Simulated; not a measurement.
Field gradients of MoS2 from run to run

Cell of run 1: a Materials Project structure (computed, not necessarily an observed phase).

Space group P6_3/mmc (No. 194); a = 3.1854, c = 13.1784 Å, γ = 120.00°.

```csv
site,Wyckoff,site symmetry,x,y,z
Mo,2b,-6m2,0.0000,0.0000,0.2500
S,4f,3m.,0.3333,0.6667,0.3677
```

One atom of each set is listed.

Relaxed positions (PBE, cell held):

Mo (0.0000, 0.0000, 0.2500)
S (0.3333, 0.6667, 0.3684)

All runs are DFT with the program (plane waves and PAW, scalar-relativistic unless spin–orbit coupling is named, Γ-centred meshes, Fermi–Dirac smearing where given) in this cell. Start moments of run 1 as typed (μB): 2 on each Mo, none on the rest.

Run 1: PBE, parallel start moments, atoms as given; 420 eV, 11×11×3 k-points, smearing 0.02 eV.
Run 2: r2SCAN, parallel start moments, at the relaxed atoms; 500 eV, 11×11×3 k-points, smearing 0.02 eV.
Run 3: LDA, parallel start moments, at the relaxed atoms; 420 eV, 11×11×3 k-points, smearing 0.02 eV.

(1) What does each run give, and what moves the gradients most?

Results:

(1) 

```json
{"run": "1", "Mo V_zz (η)": "-7.87 (0.00)", "S V_zz (η)": "-5.74 (0.00)"}
{"run": "2", "Mo V_zz (η)": "-7.73 (0.00)", "S V_zz (η)": "-5.63 (0.00)"}
{"run": "3", "Mo V_zz (η)": "-7.75 (0.00)", "S V_zz (η)": "-5.62 (0.00)"}
```

V_zz in 10²¹ V/m². Against run 1, the gradient tensors on these sites move by at most 0.14 in run 2 (Mo), 0.12 in run 3 (Mo).

Without spin–orbit coupling (the program notes it for Mo) the gradients can shift by some per cent, and by up to a factor of two, as the program warns. Without spin–orbit coupling (the program notes it for Mo) the gradients can shift by some per cent, and by up to a factor of two, as the program warns. In run 2 the program didn't check the stability of the electronic state in full, so a lower one may lie near. In runs 1, 2, 3 the start moments die out. In run 3 the atoms aren't at the calculated equilibrium (largest force 0.49 eV/Å). The cell isn't the equilibrium one in run 3 (calculated pressure -6 GPa), and the entry's cell may itself be off.

Run times: 3 timed runs behind this (inputs of 6 atoms) took 3.7 to 12 s of wall time each, on 4 threads of Intel Xeon 6975P-C (Granite Rapids). Launch command: `dft run input.yaml --threads 4 --pin off --max-ram 8192MiB --backend cpu --events-out ev --progress --plain --runs-dir out`. The hosts were shared, and the program was a development build.
